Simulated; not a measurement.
## ZrH₂: levels along high-symmetry lines

```
CELL_PARAMETERS angstrom
-1.76000 1.76000 2.22450
1.76000 -1.76000 2.22450
1.76000 1.76000 -2.22450
ATOMIC_POSITIONS crystal
Zr 0.00000 0.00000 0.00000
H 0.75000 0.25000 0.50000
H 0.25000 0.75000 0.50000
```

Atom numbers follow the list: Zr1, H2, H3.

The cell is COD entry 2310940, as deposited and not checked against the literature; nothing was relaxed. It is an old determination, and later ones may differ.

Theory: DFT, PBE, all-electron LAPW, scalar-relativistic.

The runs use a Γ-centred 12×12×12 k mesh, Fermi–Dirac smearing of 0.02 eV, basis error target 1 meV/atom, no spin polarisation.

Points in fractions of the reciprocal vectors of this cell: Γ (0, 0, 0), X (0, 0, 0.5), P (0.25, 0.25, 0.25), N (0, 0.5, 0), M (0.5, 0.5, -0.5), S (0.406, 0.594, -0.406), S0 (-0.406, 0.406, 0.406). The path joins them by straight lines in the order Γ–X–P–N–Γ–M–S–S0–Γ; legs that retrace an earlier one aren't tabulated. Energies are in eV from the Fermi level.

(1) Metal or insulator at this level of theory?

(2) Tabulate bands 14 to 18, counted from the lowest band of the run, along the path.

Answers

(1) No gap opens: metallic or semimetallic.

(2) 
| k (1/Å) | point | band 14 | band 15 | band 16 | band 17 | band 18 |
| --- | --- | --- | --- | --- | --- | --- |
| 0.00 | Γ | -9.69 | -1.28 | -0.46 | -0.46 | 0.25 |
| 0.32 |  | -9.21 | -3.20 | -0.05 | 0.49 | 1.02 |
| 0.63 |  | -7.90 | -4.86 | -0.67 | 1.14 | 1.23 |
| 0.95 |  | -6.19 | -5.88 | -2.36 | 2.42 | 2.93 |
| 1.26 | X | -6.22 | -5.01 | -3.40 | 3.34 | 3.62 |
| 1.44 |  | -6.18 | -5.07 | -3.25 | 3.34 | 3.45 |
| 1.62 |  | -6.07 | -5.22 | -2.85 | 2.88 | 3.35 |
| 1.79 |  | -5.89 | -5.43 | -2.33 | 2.08 | 3.36 |
| 1.97 | P | -5.67 | -5.67 | -2.06 | 1.67 | 3.36 |
| 2.19 |  | -5.97 | -5.52 | -1.90 | 1.64 | 3.06 |
| 2.41 |  | -6.64 | -5.14 | -1.49 | 1.16 | 3.09 |
| 2.64 |  | -7.23 | -4.71 | -0.98 | 0.64 | 3.23 |
| 2.86 | N | -7.46 | -4.52 | -0.71 | 0.45 | 3.26 |
| 3.15 |  | -7.62 | -4.71 | -0.57 | 0.53 | 2.83 |
| 3.43 |  | -8.39 | -4.32 | -0.29 | 0.54 | 1.97 |
| 3.71 |  | -9.31 | -2.94 | -0.31 | 0.14 | 1.53 |
| 4.00 | Γ | -9.69 | -1.28 | -0.46 | -0.46 | 0.25 |
| 4.35 |  | -9.11 | -3.42 | -0.18 | -0.18 | 1.85 |
| 4.71 |  | -7.56 | -5.46 | 0.46 | 0.71 | 0.71 |
| 5.06 |  | -6.71 | -5.53 | -1.69 | 2.30 | 2.30 |
| 5.41 | M | -7.14 | -3.82 | -3.30 | 3.79 | 3.90 |
| 5.49 |  | -7.12 | -3.85 | -3.27 | 3.64 | 3.87 |
| 5.58 |  | -7.06 | -3.94 | -3.18 | 3.29 | 3.77 |
| 5.66 |  | -6.98 | -4.07 | -3.03 | 2.87 | 3.62 |
| 5.74 | S | -6.88 | -4.23 | -2.84 | 2.46 | 3.41 |
| 6.20 |  | -6.84 | -4.96 | -1.22 | 0.27 | 3.58 |
| 6.65 |  | -7.46 | -4.52 | -0.71 | 0.45 | 3.26 |
| 7.10 |  | -6.84 | -4.96 | -1.22 | 0.27 | 3.58 |
| 7.55 | S0 | -6.88 | -4.23 | -2.84 | 2.46 | 3.41 |
| 7.91 |  | -6.71 | -4.84 | -1.75 | 1.12 | 2.15 |
| 8.27 |  | -7.68 | -4.67 | -0.52 | 0.75 | 0.81 |
| 8.63 |  | -9.08 | -3.37 | -0.13 | 0.39 | 1.18 |
| 9.00 | Γ | -9.69 | -1.28 | -0.46 | -0.46 | 0.25 |

Cost: the run behind this (3 atoms in its input) took 19 s of wall time on one thread (processor not recorded). The program was a development build.
